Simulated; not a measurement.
# Al2ZnS4: the cell at several levels of theory

Cell and atoms of Al2ZnS4 built on the database structure prototype are relaxed in turn with PBE and r2SCAN.

The runs shown are made with an electronic-structure code. PAW datasets, plane waves, zero pressure. Computed at 0 K without zero-point motion; spin polarisation is off.

## 1. The system as given

Space group Fd-3m (No. 227), cubic; a = 10.009 Å in the conventional setting, 17.90 Å³ an atom. Near Al stand 6 S at 2.41 Å; near Zn stand 4 S at 2.33 Å; near S stand 1 Zn at 2.33 Å and 3 Al at 2.41 Å.

Coordinates:

```cif
data_structure
_symmetry_space_group_name_H-M 'Fd-3m:1'
_symmetry_Int_Tables_number 227
_cell_length_a 10.0086
_cell_length_b 10.0086
_cell_length_c 10.0086
_cell_angle_alpha 90.000
_cell_angle_beta 90.000
_cell_angle_gamma 90.000
_cell_volume 1002.59
loop_
_atom_site_label
_atom_site_type_symbol
_atom_site_symmetry_multiplicity
_atom_site_Wyckoff_symbol
_atom_site_fract_x
_atom_site_fract_y
_atom_site_fract_z
_atom_site_occupancy
Al1 Al 16 d 0.37500 0.87500 0.12500 1
Zn1 Zn 8 a 0.25000 0.25000 0.25000 1
S1 S 32 e 0.38438 0.11562 0.11562 1
```

## 2. Relaxing with PBE

File input.yaml:

```yaml
crystal:
  lattice:
    - [0.0, 5.0043138958, 5.0043138958]
    - [5.0043138958, 0.0, 5.0043138958]
    - [5.0043138958, 5.0043138958, 0.0]
  atoms:
    - { symbol: Al, position: [0.125, 0.125, 0.625] }
    - { symbol: Al, position: [0.125, 0.625, 0.125] }
    - { symbol: Al, position: [0.125, 0.125, 0.125] }
    - { symbol: Al, position: [0.625, 0.125, 0.125] }
    - { symbol: Zn, position: [0.75, 0.75, 0.75] }
    - { symbol: Zn, position: [0.5, 0.5, 0.5] }
    - { symbol: S, position: [0.34687412, 0.88437529, 0.88437529] }
    - { symbol: S, position: [0.36562471, 0.36562471, 0.36562471] }
    - { symbol: S, position: [0.88437529, 0.88437529, 0.88437529] }
    - { symbol: S, position: [0.90312588, 0.36562471, 0.36562471] }
    - { symbol: S, position: [0.36562471, 0.90312588, 0.36562471] }
    - { symbol: S, position: [0.36562471, 0.36562471, 0.90312588] }
    - { symbol: S, position: [0.88437529, 0.34687412, 0.88437529] }
    - { symbol: S, position: [0.88437529, 0.88437529, 0.34687412] }
kpoints:
  mp_grid: { grid: [4, 4, 4] }
hamiltonian:
  xc: pbe
scf:
  occupations: { method: fermi_dirac, width: 0.02 }
relax:
  f_tol: 0.005
  cell: {}
```

Log:

```text
Engine: dft, x86_64-unknown-linux-gnu
Pseudopotentials: kind: paw
Pseudopotential: Al, paw, valence charge 3, recommended cutoff 420 eV (normal), Al.paw
Pseudopotential: Zn, paw, valence charge 12, recommended cutoff 420 eV (normal), Zn.paw
Pseudopotential: S, paw, valence charge 6, recommended cutoff 420 eV (normal), S.paw
Functional definition: PBE
  parameter kappa = 0.804
  parameter beta = 0.06672455060314922
  exchange = pbe_x(kappa = kappa, mu = beta*pi^2/3)
  correlation = pbe_c(beta = beta)
Crystal: 14 atoms, lattice volume = 250.648 Å³
Basis set: ecut = 420 eV, 4909 PW (Γ), exchange–correlation on 96×96×96 points (8 copies of the dense FFT grid, shifted against one another)
Bands: 56, of which v1, the nominal top of the filled ones, is band 42 counted from 1 (41 counted from 0)
Symmetry: 48 space group operations
Space group: Fd-3m (ITA 227), of the structure as read, at distance tolerance 6.3e-5 Å
k-points: 8 of 64
Non-local potential: Al, projectors of the file, l = 0: 2, l = 1: 2, l = 2: 1
Non-local potential: Zn, projectors of the file, l = 0: 2, l = 1: 2, l = 2: 3, l = 3: 1
Non-local potential: S, projectors of the file, l = 0: 2, l = 1: 2, l = 2: 2
PAW form: soft (Blöchl's): semilocal exchange-correlation on the pseudo side does not see the compensation charge
PAW one-centre angular grid: Al, 110 points (default); XC on 64 Gauss nodes
PAW one-centre angular grid: Zn, 590 points (default); XC on 64 Gauss nodes
PAW one-centre angular grid: S, 110 points (default); XC on 64 Gauss nodes
Initial density: superposition of atomic densities (neutral atoms: chi_scale 0, normalization atom), corrected by the library's trained network
Initial wavefunctions: pseudopotential atomic-orbital guess
Functional: x = pbe(κ = 0.804, μ = 0.2195149727645171), c = pbe(β = 0.06672455060314922)
SCF iter   1: F=—  HF=-16018.912645 eV  |F-HF|=—  |Δ(HF+E_count)|=         —  Δρ=1.13e-3  dr2=2.26e-3  ethr=1.77e-3  ⟨swp⟩=12.1  Hψ=2461  notcnv=0  defer=4
preconditioner: auto → Resta (q_TF=auto, 2.274 Å⁻¹)  ε∞=5.1  [insulator: Δε(μ)=2.503 eV  Ē_g=10.582 eV  σ=0.020 eV  W_gap=1.00  n_scr=58 (ndim 8)  ℏωp=21.5 eV  f_vac=0.000  D(μ)=0.00/eV (n_scr^D=0)  ε∞_Penn≈5.1]
SCF iter   2: F=—  HF=-16018.910497 eV  |F-HF|=—  |Δ(HF+E_count)|=   2.15e-3  Δρ=6.29e-4  dr2=6.76e-4  ethr=2.70e-6  ⟨swp⟩=2.1  Hψ=905  notcnv=0  defer=32
SCF iter   3: F=—  HF=-16018.911073 eV  |F-HF|=—  |Δ(HF+E_count)|=   5.76e-4  Δρ=1.68e-4  dr2=8.45e-5  ethr=8.05e-7  ⟨swp⟩=2.0  Hψ=723  notcnv=0  defer=32
SCF iter   4: F=—  HF=-16018.911490 eV  |F-HF|=—  |Δ(HF+E_count)|=   4.17e-4  Δρ=7.26e-5  dr2=1.13e-5  ethr=1.01e-7  ⟨swp⟩=2.0  Hψ=648  notcnv=0  defer=32
SCF iter   5: F=—  HF=-16018.911492 eV  |F-HF|=—  |Δ(HF+E_count)|=   1.52e-6  Δρ=4.28e-5  dr2=3.11e-6  ethr=1.35e-8  ⟨swp⟩=2.0  Hψ=660  notcnv=0  defer=32
SCF iter   6: F=—  HF=-16018.911491 eV  |F-HF|=—  |Δ(HF+E_count)|=   7.48e-7  Δρ=9.77e-6  dr2=1.53e-7  ethr=3.71e-9  ⟨swp⟩=2.0  Hψ=654  notcnv=0  defer=32
SCF iter   7: F=-16018.911491 eV  HF=-16018.911491 eV  |F-HF|=2.30e-9  |Δ(HF+E_count)|=   1.43e-7  Δρ=2.07e-6  dr2=1.34e-8  ethr=1.19e-10  ⟨swp⟩=4.0  Hψ=1473  notcnv=0
SCF 1 converged in 7 iterations: F = -16018.911491 eV  dr2 = 1.34e-8
relax step   1: F+E_penalty+E_count = -16018.91149092 eV  Δ(F+E_penalty+E_count) = +0.000e0 eV  max|allowed force component| = 1.160e-3 eV/Å  Δτ_max = 0.0000 Å  P = +2.121 GPa  Ω = 250.648 Å³  (7 SCF iters, dr2 threshold 1.00e-7 eV, accepted)
Crystal: 14 atoms, lattice volume = 254.739 Å³
Basis set: ecut = 420 eV, 4957 PW (Γ), exchange–correlation on 96×96×96 points (8 copies of the dense FFT grid, shifted against one another)
Initial density: handed on by an earlier stage of this run
Initial wavefunctions: those handed on with the density
iter 1 solved again at ethr=3.13e-6 eV; its pass at ethr=3.10e-3 eV (dr2=2.63e-3 eV) is discarded
SCF iter   1: F=—  HF=-16018.945752 eV  |F-HF|=—  |Δ(HF+E_count)|=         —  Δρ=8.34e-4  dr2=2.94e-3  ethr=3.13e-6  ⟨swp⟩=3.6  Hψ=1929  notcnv=0
preconditioner: auto → Resta (q_TF=auto, 2.268 Å⁻¹)  ε∞=5.1  [insulator: Δε(μ)=2.501 eV  Ē_g=10.505 eV  σ=0.020 eV  W_gap=1.00  n_scr=58 (ndim 8)  ℏωp=21.3 eV  f_vac=0.003  D(μ)=0.00/eV (n_scr^D=0)  ε∞_Penn≈5.1]
SCF iter   2: F=—  HF=-16018.945044 eV  |F-HF|=—  |Δ(HF+E_count)|=   7.08e-4  Δρ=4.35e-4  dr2=7.28e-4  ethr=3.13e-6  ⟨swp⟩=2.2  Hψ=615  notcnv=0
SCF iter   3: F=—  HF=-16018.945376 eV  |F-HF|=—  |Δ(HF+E_count)|=   3.32e-4  Δρ=1.90e-4  dr2=6.83e-5  ethr=8.67e-7  ⟨swp⟩=2.0  Hψ=691  notcnv=0
SCF iter   4: F=—  HF=-16018.945387 eV  |F-HF|=—  |Δ(HF+E_count)|=   1.05e-5  Δρ=1.09e-4  dr2=2.58e-5  ethr=8.13e-8  ⟨swp⟩=2.0  Hψ=720  notcnv=0
SCF iter   5: F=—  HF=-16018.945382 eV  |F-HF|=—  |Δ(HF+E_count)|=   4.10e-6  Δρ=2.80e-5  dr2=2.27e-6  ethr=3.08e-8  ⟨swp⟩=2.1  Hψ=628  notcnv=0
SCF iter   6: F=-16018.945385 eV  HF=-16018.945385 eV  |F-HF|=1.10e-7  |Δ(HF+E_count)|=   2.46e-6  Δρ=4.63e-6  dr2=7.70e-8  ethr=1.67e-9  ⟨swp⟩=4.0  Hψ=1484  notcnv=0
SCF 2 converged in 6 iterations: F = -16018.945385 eV  dr2 = 7.70e-8
relax step   2: F+E_penalty+E_count = -16018.94538504 eV  Δ(F+E_penalty+E_count) = -3.389e-2 eV  max|allowed force component| = 1.873e-2 eV/Å  Δτ_max = 0.0016 Å  P = +0.611 GPa  Ω = 254.739 Å³  energy of the carried Pulay correction = -9.422e-4 eV  (6 SCF iters, dr2 threshold 1.40e-6 eV, accepted)
Crystal: 14 atoms, lattice volume = 256.581 Å³
Basis set: ecut = 420 eV, 5029 PW (Γ), exchange–correlation on 96×96×96 points (8 copies of the dense FFT grid, shifted against one another)
iter 1 solved again at ethr=4.49e-7 eV; its pass at ethr=3.10e-3 eV (dr2=3.78e-4 eV) is discarded
SCF iter   1: F=—  HF=-16018.948758 eV  |F-HF|=—  |Δ(HF+E_count)|=         —  Δρ=4.10e-4  dr2=4.42e-4  ethr=4.49e-7  ⟨swp⟩=4.0  Hψ=1831  notcnv=0
preconditioner: auto → Resta (q_TF=auto, 2.265 Å⁻¹)  ε∞=5.1  [insulator: Δε(μ)=2.513 eV  Ē_g=10.469 eV  σ=0.020 eV  W_gap=1.00  n_scr=58 (ndim 8)  ℏωp=21.2 eV  f_vac=0.003  D(μ)=0.00/eV (n_scr^D=0)  ε∞_Penn≈5.1]
SCF iter   2: F=—  HF=-16018.948964 eV  |F-HF|=—  |Δ(HF+E_count)|=   2.06e-4  Δρ=2.07e-4  dr2=1.24e-4  ethr=4.49e-7  ⟨swp⟩=2.0  Hψ=727  notcnv=0
SCF iter   3: F=—  HF=-16018.948966 eV  |F-HF|=—  |Δ(HF+E_count)|=   2.61e-6  Δρ=1.36e-4  dr2=2.81e-5  ethr=1.48e-7  ⟨swp⟩=2.5  Hψ=800  notcnv=0
SCF iter   4: F=—  HF=-16018.948957 eV  |F-HF|=—  |Δ(HF+E_count)|=   9.81e-6  Δρ=3.24e-5  dr2=3.58e-6  ethr=3.34e-8  ⟨swp⟩=2.0  Hψ=717  notcnv=0
SCF iter   5: F=-16018.948959 eV  HF=-16018.948959 eV  |F-HF|=4.37e-7  |Δ(HF+E_count)|=   2.28e-6  Δρ=9.61e-6  dr2=3.39e-7  ethr=1.11e-9  ⟨swp⟩=4.0  Hψ=1488  notcnv=0
SCF 3 converged in 5 iterations: F = -16018.948959 eV  dr2 = 3.39e-7
relax step   3: F+E_penalty+E_count = -16018.94895924 eV  Δ(F+E_penalty+E_count) = -3.574e-3 eV  max|allowed force component| = 6.713e-3 eV/Å  Δτ_max = 0.0039 Å  P = +0.031 GPa  Ω = 256.581 Å³  energy of the carried Pulay correction = -1.361e-3 eV  (5 SCF iters, dr2 threshold 9.34e-7 eV, accepted)
Crystal: 14 atoms, lattice volume = 256.650 Å³
iter 1 solved again at ethr=1.30e-8 eV; its pass at ethr=3.10e-3 eV (dr2=1.09e-5 eV) is discarded
SCF iter   1: F=—  HF=-16018.948692 eV  |F-HF|=—  |Δ(HF+E_count)|=         —  Δρ=5.80e-5  dr2=1.23e-5  ethr=1.30e-8  ⟨swp⟩=2.8  Hψ=1552  notcnv=0
preconditioner: auto → Resta (q_TF=auto, 2.265 Å⁻¹)  ε∞=5.1  [insulator: Δε(μ)=2.513 eV  Ē_g=10.468 eV  σ=0.020 eV  W_gap=1.00  n_scr=58 (ndim 8)  ℏωp=21.2 eV  f_vac=0.002  D(μ)=0.00/eV (n_scr^D=0)  ε∞_Penn≈5.1]
SCF iter   2: F=—  HF=-16018.948976 eV  |F-HF|=—  |Δ(HF+E_count)|=   2.83e-4  Δρ=2.70e-5  dr2=2.52e-6  ethr=1.30e-8  ⟨swp⟩=2.2  Hψ=729  notcnv=0
SCF iter   3: F=—  HF=-16018.948976 eV  |F-HF|=—  |Δ(HF+E_count)|=   8.51e-8  Δρ=1.53e-5  dr2=4.78e-7  ethr=3.00e-9  ⟨swp⟩=2.0  Hψ=719  notcnv=0
SCF iter   4: F=—  HF=-16018.948975 eV  |F-HF|=—  |Δ(HF+E_count)|=   1.57e-7  Δρ=5.20e-6  dr2=7.06e-8  ethr=5.69e-10  ⟨swp⟩=2.1  Hψ=656  notcnv=0
SCF iter   5: F=—  HF=-16018.948975 eV  |F-HF|=—  |Δ(HF+E_count)|=   5.00e-8  Δρ=1.54e-6  dr2=6.21e-9  ethr=8.41e-11  ⟨swp⟩=2.1  Hψ=727  notcnv=0
SCF iter   6: F=-16018.948975 eV  HF=-16018.948975 eV  |F-HF|=1.95e-10  |Δ(HF+E_count)|=   8.54e-9  Δρ=2.90e-7  dr2=2.00e-10  ethr=3.35e-12  ⟨swp⟩=4.0  Hψ=1488  notcnv=0
SCF 4 converged in 6 iterations: F = -16018.948975 eV  dr2 = 2.00e-10
relax step   4: F+E_penalty+E_count = -16018.94897545 eV  Δ(F+E_penalty+E_count) = -1.620e-5 eV  max|allowed force component| = 1.413e-3 eV/Å  Δτ_max = 0.0007 Å  P = -0.006 GPa  Ω = 256.650 Å³  energy of the carried Pulay correction = -1.377e-3 eV  (6 SCF iters, dr2 threshold 2.82e-9 eV, accepted)
Initial wavefunctions: pseudopotential atomic-orbital guess (no wavefunctions were taken with the density)
iter 1 solved again at ethr=2.65e-7 eV; its pass at ethr=3.10e-3 eV (dr2=2.22e-4 eV) is discarded
SCF iter   1: F=—  HF=-16018.949193 eV  |F-HF|=—  |Δ(HF+E_count)|=         —  Δρ=1.34e-4  dr2=1.22e-6  ethr=2.65e-7  ⟨swp⟩=3.6  Hψ=3609  notcnv=0
SCF iter   2: F=—  HF=-16018.950159 eV  |F-HF|=—  |Δ(HF+E_count)|=   9.66e-4  Δρ=7.28e-5  dr2=1.29e-6  ethr=1.45e-9  ⟨swp⟩=2.0  Hψ=768  notcnv=0
SCF iter   3: F=—  HF=-16018.950315 eV  |F-HF|=—  |Δ(HF+E_count)|=   1.56e-4  Δρ=2.76e-5  dr2=4.79e-8  ethr=1.45e-9  ⟨swp⟩=2.0  Hψ=582  notcnv=0
SCF iter   4: F=—  HF=-16018.950346 eV  |F-HF|=—  |Δ(HF+E_count)|=   3.10e-5  Δρ=9.98e-7  dr2=9.38e-10  ethr=5.70e-11  ⟨swp⟩=2.0  Hψ=779  notcnv=0
SCF iter   5: F=—  HF=-16018.950346 eV  |F-HF|=—  |Δ(HF+E_count)|=   8.32e-9  Δρ=7.08e-7  dr2=2.87e-10  ethr=1.00e-12  ⟨swp⟩=6.0  Hψ=1763  notcnv=0
SCF iter   6: F=-16018.950346 eV  HF=-16018.950346 eV  |F-HF|=1.16e-9  |Δ(HF+E_count)|=   7.87e-9  Δρ=1.78e-7  dr2=8.10e-12  ethr=1.00e-12  ⟨swp⟩=4.0  Hψ=1440  notcnv=0
SCF 5 converged in 6 iterations: F = -16018.950346 eV  dr2 = 8.10e-12
relax step   5: F+E_penalty+E_count = -16018.95034638 eV  Δ(F+E_penalty+E_count) = -1.371e-3 eV  max|allowed force component| = 1.349e-3 eV/Å  Δτ_max = 0.0000 Å  P = -0.002 GPa  Ω = 256.650 Å³  stress off target by 1.77e-3 GPa  SCF on the basis re-selected at this cell (its energy is not comparable with the rows above)  (6 SCF iters)
basis re-selected at this cell: Δ(F+E_penalty+E_count) = -1.371e-3 eV, ΔP = +0.004 GPa vs the last step (what re-selecting the basis moved, of the pressure what is left beyond the Pulay correction that the steps carried, after the strain that the cell walked since its last selection, with what the two solves' SCF thresholds leave and, on support functions, any second-order correction that the steps lacked; it is no measure of the basis error at this ecutwfc). This SCF's stress stands 1.77e-3 GPa from its target on what of the cell is left free (relax.cell.stress_tol is 5.00e-2 GPa) and its largest allowed force component is 1.35e-3 eV/Å (relax.f_tol is 5.00e-3 eV/Å): within both
SCF converged after 6 iterations
Free energy (F): -16018.950346 eV
Harris-Foulkes:  -16018.950346 eV  (|F-HF|=1.16e-9)
Internal energy: -16018.950346 eV  (E = F + TS)
E sigma→0 (E₀):  -16018.950346 eV
Fermi energy:    7.109710 eV
--- Per-component energies (eV) ---
  E_band       = 57.979931
  E_kinetic    = 1222.795786
  E_local      = -5113.541411  (includes V_loc(G=0)·N_el)
  E_nonlocal   = 1492.157628
  E_hartree    = 2116.600177
  E_xc         = -1216.197586
  E_vxc        = -927.699678  (∫ρ·V_xc dr)
  E_paw        = -10327.819030  (= ΣΔE_a)
  E_vpaw       = -848.932192  (= ΣTr[D̂ρ^β])
  E_aug_tail   = -0.000685  (compensation charges beyond the density's cutoff)
  E_ewald      = -4192.945226
  E_smearing   = -0.000000  (= −TS)
  E_closure    = -0.000000  (closes the sum)
  Σ components = -16018.950346   (vs F -16018.950346, Δ=0.00e0)
--- Forces (eV/Å), atoms counted from 1 ---
  atom   1  Al     0.00000000    -0.00000000    -0.00000000
  atom   2  Al     0.00000000    -0.00000000    -0.00000000
  atom   3  Al     0.00000000    -0.00000000    -0.00000000
  atom   4  Al     0.00000000    -0.00000000     0.00000000
  atom   5  Zn     0.00000000     0.00000000     0.00000000
  atom   6  Zn    -0.00000000    -0.00000000    -0.00000000
  atom   7  S      0.00134896    -0.00134896    -0.00134896
  atom   8  S     -0.00134896    -0.00134896    -0.00134896
  atom   9  S      0.00134896     0.00134896     0.00134896
  atom  10  S     -0.00134896     0.00134896     0.00134896
  atom  11  S      0.00134896    -0.00134896     0.00134896
  atom  12  S      0.00134896     0.00134896    -0.00134896
  atom  13  S     -0.00134896     0.00134896    -0.00134896
  atom  14  S     -0.00134896    -0.00134896     0.00134896
  max |Σ_I F_I| component: 1.11e-17 eV/Å
--- Stress (GPa, compression-positive) ---
       -0.001771       0.000000      -0.000000
       -0.000000      -0.001771      -0.000000
       -0.000000      -0.000000      -0.001771
  P = ⅓ Tr σ = -0.0018 GPa (-0.018 kbar)
--- Band table (eV; the first three rows and the last of 8) ---
  k-point 0: bands = ["-7.8018", "-6.3563", "-5.9504", "-5.9504", "-5.9504", "-5.5537", "-5.5537", "-5.5537", "-0.4829", "-0.1576", "-0.1576", "-0.1576", "-0.1396", "-0.1396", "-0.0913", "-0.0913", "-0.0913", "0.0158", "0.0158", "0.1090", "0.1090", "0.1090", "0.1141", "1.5009", "1.5009", "3.4158", "3.4158", "3.4158", "4.0085", "4.0085", "4.0085", "5.0988", "5.0988", "5.0988", "5.1377", "5.1377", "5.4683", "5.4683", "5.4683", "5.8348", "5.8348", "5.8348", "8.3515", "8.3515", "8.3515", "8.3669", "8.7532", "9.4280", "10.8324", "10.8324", "10.8324", "11.0670", "11.0670", "11.8162", "11.8162", "11.8162"]
  k-point 1: bands = ["-7.6473", "-6.5285", "-6.0798", "-5.9068", "-5.9068", "-5.6213", "-5.6213", "-5.5664", "-0.4382", "-0.2946", "-0.2461", "-0.2461", "-0.1227", "-0.1227", "-0.0579", "-0.0579", "-0.0103", "0.0093", "0.0093", "0.3832", "0.3832", "0.5652", "0.8392", "1.6778", "1.6778", "2.8371", "3.2359", "3.2359", "3.7713", "3.7713", "4.1102", "4.1612", "4.6720", "4.7294", "4.7294", "4.9584", "4.9584", "5.2907", "5.3707", "5.3707", "5.7674", "5.7674", "8.6534", "8.9268", "8.9268", "9.4454", "9.4558", "10.0682", "11.0677", "11.3971", "11.3971", "11.5357", "11.5357", "11.7310", "12.1525", "12.1525"]
  k-point 2: bands = ["-7.3724", "-6.8895", "-6.1008", "-5.8193", "-5.8193", "-5.7323", "-5.7323", "-5.6092", "-0.4282", "-0.3605", "-0.2733", "-0.2733", "-0.1373", "-0.1373", "-0.0268", "-0.0268", "-0.0013", "-0.0013", "0.4609", "0.7249", "0.7414", "0.7414", "1.7226", "1.7226", "2.2443", "2.3414", "2.8529", "3.2701", "3.2701", "3.3934", "3.3934", "3.4516", "4.2481", "4.5113", "4.5113", "4.5360", "4.5360", "5.0808", "5.5532", "5.5532", "5.5660", "5.5660", "9.2842", "9.4137", "9.6567", "9.6567", "10.2256", "10.3834", "10.7688", "10.7688", "12.1258", "12.4094", "12.6157", "12.6157", "12.8651", "12.8651"]
  k-point 7: bands = ["-7.0351", "-7.0351", "-6.2771", "-6.2771", "-5.6847", "-5.6847", "-5.6025", "-5.6025", "-0.4202", "-0.4202", "-0.2005", "-0.2005", "-0.1478", "-0.1478", "-0.0282", "-0.0282", "-0.0257", "-0.0257", "0.6349", "0.6349", "1.6995", "1.6995", "1.9514", "1.9514", "2.1808", "2.1808", "2.4968", "2.4968", "2.6363", "2.6363", "3.7868", "3.7868", "4.2292", "4.2292", "4.3655", "4.3655", "4.5419", "4.5419", "5.0793", "5.0793", "5.3600", "5.3600", "10.2597", "10.2597", "10.5819", "10.5819", "11.0192", "11.0192", "11.4023", "11.4023", "12.4510", "12.4510", "12.6802", "12.6802", "12.7121", "12.7121"]
--- Relaxed structure (4 steps of the walk, 4 accepted, 1 SCFs on fresh bases) ---
  F+E_penalty+E_count = -16018.95034638 eV   max|allowed force component| = 1.349e-3 eV/Å   (the final SCF, on the basis selected at the relaxed cell)
  cell:  # Å, volume = 256.6500 Å³
    - [-1.3502735887173314e-33, 5.043945690291466, 5.043945690291466]
    - [5.043945690291466, -1.1337202773192685e-33, 5.043945690291466]
    - [5.043945690291466, 5.043945690291466, -1.9107645123358458e-34]
  atoms:
    - { symbol: Al, position: [0.125, 0.125, 0.625] }
    - { symbol: Al, position: [0.125, 0.625, 0.125] }
    - { symbol: Al, position: [0.125, 0.125, 0.125] }
    - { symbol: Al, position: [0.625, 0.125, 0.125] }
    - { symbol: Zn, position: [0.7500000000000001, 0.7500000000000001, 0.7500000000000001] }
    - { symbol: Zn, position: [0.5, 0.5, 0.5] }
    - { symbol: S, position: [0.34605090065833144, 0.8846496997805562, 0.8846496997805562] }
    - { symbol: S, position: [0.36535030021944387, 0.36535030021944387, 0.36535030021944387] }
    - { symbol: S, position: [0.8846496997805562, 0.8846496997805562, 0.8846496997805562] }
    - { symbol: S, position: [0.9039490993416688, 0.36535030021944387, 0.3653503002194439] }
    - { symbol: S, position: [0.36535030021944387, 0.9039490993416688, 0.3653503002194439] }
    - { symbol: S, position: [0.36535030021944387, 0.36535030021944387, 0.9039490993416688] }
    - { symbol: S, position: [0.8846496997805562, 0.34605090065833144, 0.8846496997805562] }
    - { symbol: S, position: [0.8846496997805562, 0.8846496997805562, 0.34605090065833144] }
```

Wall time 10 s (1 × NVIDIA H100 80GB HBM3 with 2 threads of AMD EPYC 7R13 (Zen 3), shared host); peak host memory 1 GiB.

Ionic steps:

| step | energy change (meV/atom) | largest force (eV/Å) | pressure (GPa) | volume (Å³/atom) |
| --- | --- | --- | --- | --- |
| 1 | 0.0 | 0.0012 | 2.12 | 17.903 |
| 2 | -2.4 | 0.0187 | 0.61 | 18.196 |
| 3 | -2.7 | 0.0067 | 0.03 | 18.327 |
| 4 | -2.7 | 0.0014 | -0.01 | 18.332 |
| 5 | -2.8 | 0.0013 | 0.00 | 18.332 |

Step 5 solves the same cell on a plane-wave basis chosen anew, so the energy can jump there without a move.

The table lists every geometry solved, with passes on a fresh basis, whose energies don't compare exactly with the rows above.

|  | before | after | change |
| --- | --- | --- | --- |
| a (Å) | 10.009 | 10.088 | +0.79 % |
| volume (Å³/atom) | 17.903 | 18.332 | +2.39 % |
| shortest distance (Å) | 2.329 | 2.353 | +1.00 % |
| space group | Fd-3m | Fd-3m | same |

(Continued in part 2 of 2.)
